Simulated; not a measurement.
**What a change of settings does to a run on CsO**

The cell is COD entry 9008991, as deposited and not checked against the literature; nothing was relaxed.

First run: DFT, PBE, all-electron PAW with datasets made for the crystal, scalar-relativistic.

Command: `dft run input.yaml --threads 1 --pin off --max-ram 4096MiB --backend cpu --events-out ev --progress --plain --runs-dir out` The run took 110 s on 1 thread of Arm Neoverse V1, on a shared host, peak memory 1.6 GiB.

```yaml
crystal:
  lattice:
    - [-2.161, 3.215, 3.7585]
    - [2.161, -3.215, 3.7585]
    - [2.161, 3.215, -3.7585]
  atoms:
    - { symbol: Cs, position: [0.25, 0.25, 0.0] }
    - { symbol: Cs, position: [0.75, 0.75, 0.0] }
    - { symbol: O, position: [0.62, 0.0, 0.62] }
    - { symbol: O, position: [0.38, 0.0, 0.38] }
kpoints:
  mp_grid: { grid: [8, 8, 8] }
  band_path:
    path:
      - [0.0, 0.0, 0.0]
      - [0.5, 0.5, -0.5]
      - [0.3326457325, 0.6673542675, -0.3326457325]
      - [-0.3326457325, 0.3326457325, 0.3326457325]
      - [0.0, 0.0, 0.0]
      - [0.4329249117, -0.4329249117, 0.4329249117]
      - [0.5670750883, 0.4329249117, -0.4329249117]
      - [0.5, 0.5, -0.5]
      - [0.0, 0.0, 0.0]
    npoints: 8
scf:
  occupations: { method: fermi_dirac, width: 0.01 }
hamiltonian:
  xc: pbe
  pseudopotentials: { kind: all_electron, datasets: crystal }
output:
  forces: true
  stress: true
  eigenvalues: true
  efg: { contact_densities: true }
```

Result: converged; pressure 0.61 GPa; largest force 0.654 eV/Å; gap on the k mesh 1.82 eV; 11 SCF iterations.

No spin–orbit coupling, which matters for the heavy atoms here.

The input is then changed:

```diff
@@ -26,5 +26,5 @@
   occupations: { method: fermi_dirac, width: 0.01 }
 hamiltonian:
-  xc: pbe
+  xc: revpbe
   pseudopotentials: { kind: all_electron, datasets: crystal }
 output:
```

Q: What does the second run give?

A: It converged; pressure 2.24 GPa; largest force 0.519 eV/Å; gap on the k mesh 2.00 eV; 11 SCF iterations.
